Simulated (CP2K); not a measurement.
Runs of CP2K 2026.2 on InTe. Symmetry: Fm-3m, No. 225, cubic system. Conventional cell: a = 6.160 Å, b = 6.160 Å, c = 6.160 Å, α = 90.00°, β = 90.00°, γ = 90.00°. Around Te (site symmetry m-3m) lie 6 In at 3.08 Å. Around In (site symmetry m-3m) lie 6 Te at 3.08 Å. 

| level | gap on the mesh (eV) | pressure (GPa) |
| --- | --- | --- |
| LDA | none | (a) |
| PW91 | none | 3.5 |
| BLYP | none | 7.4 |
| PBEsol | none | (b) |
| RPBE | none | 4.6 |

Alike in all rows: task atomic charges; potentials or basis POTENTIAL_UZH Te GTH-PBE-q6, In GTH-PBE-q13; TZVP-MOLOPT-PBE-GTH basis; no spin polarisation; cell as given; k mesh 8 × 8 × 8; smearing fermi-dirac 0.05 eV.

Task: Estimate the missing entries.

Result: (a) 0.3; (b) 1.1.

Caveats: the potentials were made for another functional, which shifts forces and pressure; the basis of atomic orbitals isn't converged, which shifts pressures, moduli and gaps.

A k mesh can miss the band edges, and the runs leave out spin-orbit coupling on In, Te.

A gap of «none» marks a metal or a gap under the smearing width.

Runs at the PBE level aren't shown here.

Timing: 5 timed runs behind this (inputs of 2 atoms) took 37 to 45 s of wall time each (median 43 s), on one thread of Arm Neoverse V2. Launch command: `OMP_NUM_THREADS=1 cp2k.psmp -i inte_charges.inp -o inte_charges.out`. The hosts were shared, so the times are rough.
